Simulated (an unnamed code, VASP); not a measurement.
# BN in VASP and in the unnamed code

File INCAR:

```
SYSTEM = BN
PREC = Accurate
ENCUT = 600
EDIFF = 1E-7
ISMEAR = 0
SIGMA = 0.01
LREAL = .FALSE.
LASPH = .TRUE.
NELM = 100
ALGO = Normal
ISIF = 3
LWAVE = .FALSE.
LCHARG = .FALSE.
GGA = PE
IBRION = 2
NSW = 80
EDIFFG = -0.03
```

File KPOINTS:

```
Automatic mesh
0
G
  7 7 3
  0 0 0
```

File POSCAR:

```
BN
1.0
    2.4982400000      0.0000000000      0.0000000000
   -1.2491200000      2.1635393000      0.0000000000
    0.0000000000      0.0000000000      6.6357000000
B N
2 2
Direct
    0.3333333300      0.6666666700      0.2500000000
    0.6666666700      0.3333333300      0.7500000000
    0.3333333300      0.6666666700      0.7500000000
    0.6666666700      0.3333333300      0.2500000000
```

Input for the unnamed code:

```yaml
crystal:
  lattice:
    - [2.49824, 0.0, 0.0]
    - [-1.24912, 2.1635393, 0.0]
    - [0.0, 0.0, 6.6357]
  atoms:
    - { symbol: B, position: [0.33333333, 0.66666667, 0.25] }
    - { symbol: B, position: [0.66666667, 0.33333333, 0.75] }
    - { symbol: "N", position: [0.33333333, 0.66666667, 0.75] }
    - { symbol: "N", position: [0.66666667, 0.33333333, 0.25] }
kpoints:
  mp_grid:
    grid: [7, 7, 3]
scf:
  occupations:
    method: fixed
relax:
  f_tol: 0.03
  cell:
    stress_tol: 0.1
output:
  write_density: true
  volumetric_format: npy
  elf: true
  dos:
    de: 0.1
    nscf_kmesh:
      kspacing: 0.2
  eigenvalues: true
```

Alike in both runs: task relaxation of cell and atoms; functional PBE; k mesh 7 × 7 × 3; no spin polarisation.

|  | VASP | unnamed code |
| --- | --- | --- |
| version | VASP 6.6.1 | unnamed code |
| potentials or method | VASP PAW PBE potentials, release 64 (B, N) | plane waves, PAW |
| plane-wave cutoff (eV) | 600 | 420 |
| occupations | gaussian, width 0.01 eV | fixed |
| valence electrons in the cell | 16 | 16 |

```tsv
	VASP	unnamed code	unnamed code less VASP
gap on the k mesh at the Fermi level, each at its own relaxed structure (eV)	4.81	4.71	-0.095
relaxed volume (Å³/atom)	10.47	11.18	+0.706
relaxed cell length with the largest relative difference (Å)	7.668	8.181	+0.5138
energy change over the relaxation (meV/atom)	-12	-15	-3.1
```

One of these differences is far larger than is usual between the two programs; its cause wasn't traced.

Caveats: the volume moved by over 15 % (VASP); an odd mesh through Γ misses points on the zone boundary, where band edges often lie; this functional lacks dispersion, which binds the layers, so the pressure and a relaxed spacing across them are unreliable, and here the layers came unbound; the volume moved by +17 % from the deposited cell, more than functionals usually miss. Zero-point motion and thermal expansion aren't in these numbers.
